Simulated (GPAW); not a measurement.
# HgTe (Fm-3m) in GPAW: settings compared

One crystal, HgTe, is run at these levels: mBEEF, optPBE-vdW, PBEint; tasks: density of states, band structure, equation of state.

Everything below comes from runs of GPAW 26.7.0. Logs are shortened: lines on timing, memory, paths and dates and some standing lists are left out, and cuts for length are marked. The log counts tension as positive stress, the text compression.

**1. The structure**

The structure is cubic, space group Fm-3m (No. 225). The conventional cell has a = 6.360 Å, b = 6.360 Å, c = 6.360 Å, α = 90.00°, β = 90.00°, γ = 90.00°. Around Hg (site symmetry m-3m) lie 6 Te at 3.18 Å. Te (site symmetry m-3m) is surrounded by 6 Hg at 3.18 Å.

Measurements of this composition are mostly on another form, of space group No. 216.

**2. Density of states, mBEEF**

The input, run.py:

```python
import numpy as np
import spglib
from ase import Atoms
from ase.dft.bandgap import bandgap
from ase.io import read, write
from ase.units import Bohr
from gpaw import GPAW
from gpaw.elf import elf_from_dft_calculation

atoms = read('HgTe.cif')
cell, positions, numbers = spglib.find_primitive(
    (atoms.cell[:], atoms.get_scaled_positions(), atoms.numbers), symprec=1e-4)
atoms = Atoms(numbers, cell=cell, scaled_positions=positions, pbc=True)

calc = GPAW(mode='fd',
            h=0.15,
            xc='mBEEF',
            kpts={'size': (5, 5, 5), 'gamma': True},
            occupations={'name': 'fermi-dirac', 'width': 0.05},
            setups={'Te': '16'},
            nbands=-9,
            convergence={'density': 1e-05, 'energy': 1e-05},
            maxiter=150,
            txt='gpaw.txt')
atoms.calc = calc
energy = atoms.get_potential_energy()
forces = atoms.get_forces()
calc.write('gs.gpw')
write('result.traj', atoms)
print(f'Energy: {energy:.6f} eV')
print('Forces (eV/A):')
print(forces.round(4))
print('Fermi level:', round(calc.get_fermi_level(), 4), 'eV')
print(f'Gap: {bandgap(calc)[0]:.4f} eV, direct: {bandgap(calc, direct=True)[0]:.4f} eV')

# fields on the real-space grid
write('density.cube', atoms, data=calc.get_pseudo_density() * Bohr**3)
write('potential.cube', atoms, data=calc.get_electrostatic_potential())
write('elf.cube', atoms, data=elf_from_dft_calculation(calc).data)

dense = calc.fixed_density(kpts={'size': (7, 7, 7), 'gamma': True}, update_fermi_level=True,
                           nbands=-21, convergence={'bands': 'CBM+6.0', 'eigenstates': 1e-6}, txt='dos.txt')
ef = dense.get_fermi_level()
dos = dense.dos(shift_fermi_level=False)
energies = np.linspace(ef - 14, ef + 6, 401)
spins = [None]
columns = [energies] + [dos.raw_dos(energies, spin=s, width=0.1) for s in spins]
for symbol, l in [('Hg', 0), ('Hg', 1), ('Hg', 2), ('Te', 0), ('Te', 1), ('Te', 2)]:
    for s in spins:
        columns.append(sum(dos.raw_pdos(energies, a=a.index, l=l, spin=s, width=0.1)
                           for a in atoms if a.symbol == symbol))
np.savetxt('dos.dat', np.array(columns).T, fmt='%.4f')
print('Fermi level on the dense mesh:', round(ef, 4), 'eV')
```

The input, HgTe.cif:

```cif
data_HgTe
_cell_length_a 6.36000000
_cell_length_b 6.36000000
_cell_length_c 6.36000000
_cell_angle_alpha 90.00000000
_cell_angle_beta 90.00000000
_cell_angle_gamma 90.00000000
_space_group_name_H-M_alt 'Fm-3m'
_space_group_name_Hall '-F 4 2 3'
_space_group_IT_number 225
loop_
_space_group_symop_operation_xyz
'x,y,z'
'-x,-y,-z'
'-y,x,z'
'y,-x,-z'
'-x,-y,z'
'x,y,-z'
'y,-x,z'
'-y,x,-z'
'x,-y,-z'
'-x,y,z'
'-y,-x,-z'
'y,x,z'
'-x,y,-z'
'x,-y,z'
'y,x,-z'
'-y,-x,z'
'z,x,y'
'-z,-x,-y'
'z,-y,x'
'-z,y,-x'
'z,-x,-y'
'-z,x,y'
'z,y,-x'
'-z,-y,x'
'-z,x,-y'
'z,-x,y'
'-z,-y,-x'
'z,y,x'
'-z,-x,y'
'z,x,-y'
'-z,y,x'
'z,-y,-x'
'y,z,x'
'-y,-z,-x'
'x,z,-y'
'-x,-z,y'
'-y,z,-x'
'y,-z,x'
'-x,z,y'
'x,-z,-y'
'-y,-z,x'
'y,z,-x'
'-x,-z,-y'
'x,z,y'
'y,-z,-x'
'-y,z,x'
'x,-z,y'
'-x,z,-y'
'x,y+1/2,z+1/2'
'-x,-y+1/2,-z+1/2'
'-y,x+1/2,z+1/2'
[... 62 lines left out ...]
'-z+1/2,-x,-y+1/2'
'z+1/2,-y,x+1/2'
'-z+1/2,y,-x+1/2'
'z+1/2,-x,-y+1/2'
'-z+1/2,x,y+1/2'
'z+1/2,y,-x+1/2'
'-z+1/2,-y,x+1/2'
'-z+1/2,x,-y+1/2'
'z+1/2,-x,y+1/2'
'-z+1/2,-y,-x+1/2'
'z+1/2,y,x+1/2'
'-z+1/2,-x,y+1/2'
'z+1/2,x,-y+1/2'
'-z+1/2,y,x+1/2'
'z+1/2,-y,-x+1/2'
'y+1/2,z,x+1/2'
'-y+1/2,-z,-x+1/2'
'x+1/2,z,-y+1/2'
'-x+1/2,-z,y+1/2'
'-y+1/2,z,-x+1/2'
'y+1/2,-z,x+1/2'
'-x+1/2,z,y+1/2'
'x+1/2,-z,-y+1/2'
'-y+1/2,-z,x+1/2'
'y+1/2,z,-x+1/2'
'-x+1/2,-z,-y+1/2'
'x+1/2,z,y+1/2'
'y+1/2,-z,-x+1/2'
'-y+1/2,z,x+1/2'
'x+1/2,-z,y+1/2'
'-x+1/2,z,-y+1/2'
'x+1/2,y+1/2,z'
'-x+1/2,-y+1/2,-z'
'-y+1/2,x+1/2,z'
'y+1/2,-x+1/2,-z'
'-x+1/2,-y+1/2,z'
'x+1/2,y+1/2,-z'
'y+1/2,-x+1/2,z'
'-y+1/2,x+1/2,-z'
'x+1/2,-y+1/2,-z'
'-x+1/2,y+1/2,z'
'-y+1/2,-x+1/2,-z'
'y+1/2,x+1/2,z'
'-x+1/2,y+1/2,-z'
'x+1/2,-y+1/2,z'
'y+1/2,x+1/2,-z'
'-y+1/2,-x+1/2,z'
'z+1/2,x+1/2,y'
'-z+1/2,-x+1/2,-y'
'z+1/2,-y+1/2,x'
'-z+1/2,y+1/2,-x'
'z+1/2,-x+1/2,-y'
'-z+1/2,x+1/2,y'
'z+1/2,y+1/2,-x'
'-z+1/2,-y+1/2,x'
'-z+1/2,x+1/2,-y'
'z+1/2,-x+1/2,y'
'-z+1/2,-y+1/2,-x'
'z+1/2,y+1/2,x'
'-z+1/2,-x+1/2,y'
'z+1/2,x+1/2,-y'
'-z+1/2,y+1/2,x'
'z+1/2,-y+1/2,-x'
'y+1/2,z+1/2,x'
'-y+1/2,-z+1/2,-x'
'x+1/2,z+1/2,-y'
'-x+1/2,-z+1/2,y'
'-y+1/2,z+1/2,-x'
'y+1/2,-z+1/2,x'
'-x+1/2,z+1/2,y'
'x+1/2,-z+1/2,-y'
'-y+1/2,-z+1/2,x'
'y+1/2,z+1/2,-x'
'-x+1/2,-z+1/2,-y'
'x+1/2,z+1/2,y'
'y+1/2,-z+1/2,-x'
'-y+1/2,z+1/2,x'
'x+1/2,-z+1/2,y'
'-x+1/2,z+1/2,-y'
loop_
_atom_site_label
_atom_site_type_symbol
_atom_site_symmetry_multiplicity
_atom_site_Wyckoff_symbol
_atom_site_fract_x
_atom_site_fract_y
_atom_site_fract_z
_atom_site_occupancy
Hg1 Hg 4 a 0.0000000000 0.0000000000 0.0000000000 1
Te1 Te 4 b 0.5000000000 0.0000000000 0.0000000000 1
```

Potentials or basis: GPAW PAW data sets (gpaw-data 1.2.1), other valence, fd.

The run is started by

```sh
$ OMP_NUM_THREADS=1 python run.py
```

gpaw.txt:

```text
__  _  _
 | _ |_)|_||  |
 |__||  | ||/\| - 26.7.0

Input parameters:
  mode=FD(),
  convergence={'density': 1e-05, 'energy': 1e-05},
  h=0.15,
  kpts=MonkhorstPack(size=(5, 5, 5), gamma=True),
  maxiter=150,
  nbands=-9,
  occupations=Occupations(name='fermi-dirac', width=0.05),
  setups={'Te': '16'},
  xc=XC(name='mBEEF')

Diagonalizing LCAO Hamiltonian
Converting LCAO to fd mode

                 Te

       Hg

Atoms  # Å, Bohr magnetons
|   | symbol |        x |        y |        z |    initial magnetic moments |
|---|--------|----------|----------|----------|-----------------------------|
| 0 |     Hg | 0.000000 | 0.000000 | 0.000000 | ( 0.0000,  0.0000,  0.0000) |
| 1 |     Te | 3.180000 | 3.180000 | 3.180000 | ( 0.0000,  0.0000,  0.0000) |

Unit cell  # Å
| periodic |        x |        y |        z |  lengths |    angles |
|----------|----------|----------|----------|----------|-----------|
|      yes | 0.000000 | 3.180000 | 3.180000 | 4.497199 | 60.000000 |
|      yes | 3.180000 | 0.000000 | 3.180000 | 4.497199 | 60.000000 |
|      yes | 3.180000 | 3.180000 | 0.000000 | 4.497199 | 60.000000 |

Number of symmetries: 48
Symmetry operations  # r_c * U_cc + t_c -> r_c
|    | kind |            matrix            |
|----|------|------------------------------|
|  0 |  σ   |  1, 0, 0,  1, 0,-1,  1,-1, 0 |
|  1 |  C2  |  1, 0, 0,  1,-1, 0,  1, 0,-1 |
|  2 |  E   |  1, 0, 0,  0, 1, 0,  0, 0, 1 |
|  3 |  σ   |  1, 0, 0,  0, 0, 1,  0, 1, 0 |
|  4 |  C4  |  1, 0,-1,  1, 0, 0,  1,-1, 0 |
|  5 |  S6  |  1, 0,-1,  1,-1, 0,  1, 0, 0 |
|  6 |  σ   |  1, 0,-1,  0, 1,-1,  0, 0,-1 |
|  7 |  C3  |  1, 0,-1,  0, 0,-1,  0, 1,-1 |
|  8 |  S6  |  1,-1, 0,  1, 0, 0,  1, 0,-1 |
|  9 |  C4  |  1,-1, 0,  1, 0,-1,  1, 0, 0 |
| 10 |  C3  |  1,-1, 0,  0,-1, 1,  0,-1, 0 |
| 11 |  σ   |  1,-1, 0,  0,-1, 0,  0,-1, 1 |
| 12 |  σ   |  0, 1, 0,  1, 0, 0,  0, 0, 1 |
| 13 |  C4  |  0, 1, 0,  0, 1,-1, -1, 1, 0 |
| 14 |  C3  |  0, 1, 0,  0, 0, 1,  1, 0, 0 |
| 15 |  S6  |  0, 1, 0, -1, 1, 0,  0, 1,-1 |
| 16 |  C2  |  0, 1,-1,  1, 0,-1,  0, 0,-1 |
| 17 |  σ   |  0, 1,-1,  0, 1, 0, -1, 1, 0 |
| 18 |  S4  |  0, 1,-1,  0, 0,-1,  1, 0,-1 |
| 19 |  C4  |  0, 1,-1, -1, 1, 0,  0, 1, 0 |
| 20 |  C3  |  0, 0, 1,  1, 0, 0,  0, 1, 0 |
| 21 |  σ   |  0, 0, 1,  0, 1, 0,  1, 0, 0 |
| 22 |  S6  |  0, 0, 1,  0,-1, 1, -1, 0, 1 |
| 23 |  C4  |  0, 0, 1, -1, 0, 1,  0,-1, 1 |
| 24 |  S4  |  0, 0,-1,  1, 0,-1,  0, 1,-1 |
| 25 |  C3  |  0, 0,-1,  0, 1,-1,  1, 0,-1 |
| 26 |  C2  |  0, 0,-1,  0,-1, 0, -1, 0, 0 |
| 27 |  S6  |  0, 0,-1, -1, 0, 0,  0,-1, 0 |
| 28 |  S4  |  0,-1, 1,  1,-1, 0,  0,-1, 0 |
| 29 |  C4  |  0,-1, 1,  0, 0, 1, -1, 0, 1 |
| 30 |  C2  |  0,-1, 1,  0,-1, 0,  1,-1, 0 |
| 31 |  σ   |  0,-1, 1, -1, 0, 1,  0, 0, 1 |
| 32 |  C3  |  0,-1, 0,  1,-1, 0,  0,-1, 1 |
| 33 |  S6  |  0,-1, 0,  0, 0,-1, -1, 0, 0 |
| 34 |  S4  |  0,-1, 0,  0,-1, 1,  1,-1, 0 |
| 35 |  C2  |  0,-1, 0, -1, 0, 0,  0, 0,-1 |
| 36 |  C2  | -1, 1, 0,  0, 1, 0,  0, 1,-1 |
| 37 |  S6  | -1, 1, 0,  0, 1,-1,  0, 1, 0 |
| 38 |  S4  | -1, 1, 0, -1, 0, 1, -1, 0, 0 |
| 39 |  C3  | -1, 1, 0, -1, 0, 0, -1, 0, 1 |
| 40 |  S6  | -1, 0, 1,  0, 0, 1,  0,-1, 1 |
| 41 |  C2  | -1, 0, 1,  0,-1, 1,  0, 0, 1 |
| 42 |  C3  | -1, 0, 1, -1, 1, 0, -1, 0, 0 |
| 43 |  S4  | -1, 0, 1, -1, 0, 0, -1, 1, 0 |
| 44 |  C2  | -1, 0, 0,  0, 0,-1,  0,-1, 0 |
| 45 |  i   | -1, 0, 0,  0,-1, 0,  0, 0,-1 |
| 46 |  σ   | -1, 0, 0, -1, 1, 0, -1, 0, 1 |
| 47 |  C2  | -1, 0, 0, -1, 0, 1, -1, 1, 0 |

BZ-sampling:
  Number of BZ points: 125
  Number of IBZ points: 10

  Monkhorst-Pack size: [5, 5, 5]
  Monkhorst-Pack shift: [0, 0, 0]

K-points  # in reciprocal-cell coordinates
|   |                                coordinates |     weight |
|---|--------------------------------------------|------------|
| 0 | (  0.00000000,   0.00000000,   0.00000000) | 0.00800000 |
| 1 | (  0.20000000,   0.20000000,   0.00000000) | 0.04800000 |
| 2 | (  0.20000000,   0.20000000,   0.20000000) | 0.06400000 |
| 3 | (  0.40000000,   0.20000000,  -0.20000000) | 0.19200000 |
| 4 | (  0.40000000,   0.20000000,   0.20000000) | 0.09600000 |
| 5 | (  0.40000000,   0.40000000,  -0.40000000) | 0.19200000 |
| 6 | (  0.40000000,   0.40000000,  -0.20000000) | 0.09600000 |
| 7 | (  0.40000000,   0.40000000,   0.00000000) | 0.04800000 |
| 8 | (  0.40000000,   0.40000000,   0.20000000) | 0.19200000 |
| 9 | (  0.40000000,   0.40000000,   0.40000000) | 0.06400000 |

Uniform wave function grid shape: (np.int64(24), np.int64(24), np.int64(24))
Spin-components: 1 (collinear spins)
Bands:           26
Projectors:      12
Spin-degeneracy: 2
Datatype:        complex128

Density:
  Valence electrons: 34.0
  Components: 1
  Grid points: [24 24 24]
  Charge: 0.0  # |e|

Potential:
  Grid points: [24 24 24]

species:
  Hg:
    name:    Mercury
    Z:       80.0
    valence: 18
    core:    62
    charge:  0.0  # [|e|]
    compensation charges:
      type: gauss
      rc: 0.41  # [Å]
      lmax: 2
    cutoffs:
      filter: 2.17  # [Å]
      core: 2.06  # [Å]
    projectors
    | kind |    occ | energy [eV] | rcut [Å] |
    |------|--------|-------------|----------|
    |   6s |  2.000 |      -6.783 |    1.307 |
    |   5p |  6.000 |     -66.572 |    1.291 |
    |   6p |  0.000 |      -1.056 |    1.291 |
    |   5d | 10.000 |      -9.891 |    1.302 |
    |    s |        |      20.429 |    1.307 |
    |    d |        |      17.320 |    1.302 |

    Using partial waves for Hg as LCAO basis

  Te:
    name:    Tellurium
    Z:       52.0
    valence: 16
    core:    36
    charge:  0.0  # [|e|]
    compensation charges:
      type: gauss
      rc: 0.37  # [Å]
      lmax: 2
    cutoffs:
      filter: 2.06  # [Å]
      core: 2.12  # [Å]
    projectors
    | kind |    occ | energy [eV] | rcut [Å] |
    |------|--------|-------------|----------|
    |   5s |  2.000 |     -15.088 |    1.164 |
    |   5p |  4.000 |      -5.955 |    1.164 |
    |   4d | 10.000 |     -41.660 |    1.164 |
    |    s |        |      12.123 |    1.164 |
    |    p |        |      21.256 |    1.164 |
    |    d |        |     -14.449 |    1.164 |

    Using partial waves for Te as LCAO basis

Reference energy: -717946.462165  # eV

eigensolver:
  PPCG
  Converge bands: occupied
  niter=2

density mixing:
  MSR1-Mixer
  Pratt-step length: 0.05
  Maximum mixing coefficient: 0.75
  Old densities: 10
  SVD Regularization: 0.005
  Good broyden scale: 1.0
  Trust region scale: 1.0
  Backstep threshold: 4.0
  History deletion threshold: 6.0
  Fourier metric: weight=20.0, sigma=0.015

occupation numbers:
  Fermi-Dirac:
    width: 0.0500  # eV

FastPoissonSolver using
    Stencil: 12*3+1=37 point O(h^6) finite-difference Laplacian
    FFT axes: [np.int64(0), np.int64(1), np.int64(2)]
    FST axes: []

xc functional:
  name: mBEEF with 2 nearest neighbor stencil
interpolation: tri-quintic # 5. degree polynomial

convergence criteria:
- Maximum integral of absolute [dens]ity change: 1e-05 electrons / valence electron
- Maximum [total energy] change in last 3 cyles: 1e-05 eV / valence electron
- Maximum integral of absolute [eigenst]ate change: 4e-08 eV^2 / valence electron
maximum number of iterations: 150

SCF iterations
|iter     | |      energy | eigst |  dens |
|---------|-|-------------|-------|-------|
|iter:   1| | -474.169223 | +0.36 |       |
|iter:   2| | -459.109595 | -0.34 | -1.56 |
|iter:   3| | -459.130490 | -1.75 | -1.65 |
|iter:   4| | -459.106028 | -1.95 | -1.72 |
|iter:   5| | -459.124049 | -2.24 | -1.98 |
|iter:   6| | -459.142247 | -2.13 | -2.21 |
|iter:   7| | -459.142740 | -3.37 | -2.82 |
|iter:   8| | -459.142935 | -3.59 | -2.87 |
|iter:   9| | -459.142808c| -4.61 | -2.95 |
|iter:  10| | -459.142328 | -3.82 | -3.02 |
|iter:  11| | -459.142343 | -4.90 | -3.58 |
|iter:  12| | -459.142344c| -5.72 | -4.05 |
|iter:  13| | -459.142346c| -6.48 | -4.54 |
|iter:  14| | -459.142345c| -7.48c| -5.21c|

Converged in 14 steps
Energy contributions relative to reference atoms: (reference = -717946.462165)

Energy contributions:
  Kinetic:          70.211922
  Coulomb:         -63.352498
  Zero:             -2.510191
  External:          0.000000
  Xc:             -463.485519
  Entropy:          -0.012120
  Spinorbit:         0.000000
  ----------------------------
  Free energy:    -459.148405
  Extrapolated:   -459.142345

dipole moment: (-21.666062, -21.666062, -21.666062)  # |e|*Ang

Fermi level: 4.222
Eigenvalues  # (at kpt = [0.000, 0.000, 0.000])
| band index |      eig [eV] | occ [0-2] |
|------------|---------------|-----------|
|          0 |       -59.961 |     2.000 |
|        ... |               |           |
|         10 |        -2.595 |     2.000 |
|         11 |        -2.516 |     2.000 |
|         12 |        -2.516 |     2.000 |
|         13 |        -2.516 |     2.000 |
|         14 |         2.944 |     2.000 |
|         15 |         3.565 |     2.000 |
[... 8 lines left out ...]
|         24 |        14.206 |     0.000 |
|         25 |        14.403 |     0.000 |

No gap
No difference between direct/indirect transitions

Forces  # eV/Ang
|       x |        y |        z |
|---------|----------|----------|
| 0.00000 | -0.00000 |  0.00000 |  # Hg   0
| 0.00000 | -0.00000 | -0.00000 |  # Te   1

# Writing to gs.gpw (mode='')
```

Wall time 3 min (1 thread of Arm Neoverse V2, shared host); peak memory 0.74 GiB.

Results:

* Free energy: -459.1484 eV
* Band gap on the k mesh: none (metal or under the smearing width)
* Density of states at the Fermi level: 0.75 states/eV per cell

States per cell in windows of 1 eV (zero at the Fermi level; states under -8 eV left out):
```csv
from (eV),total
-8.0,0.12
-7.0,9.88
-6.0,0.05
-5.0,1.23
-4.0,0.71
-3.0,0.79
-2.0,1.56
-1.0,1.66
0.0,0.63
1.0,1.08
2.0,0.30
3.0,0.30
4.0,1.43
5.0,1.30
```

Caveat: the real-space grid adds noise to forces; this data set isn't filtered on real-space grids, so forces and energies are noisy; the PAW data sets were made with another functional, which shifts forces and pressure a little.

[end of part 1 of 2]
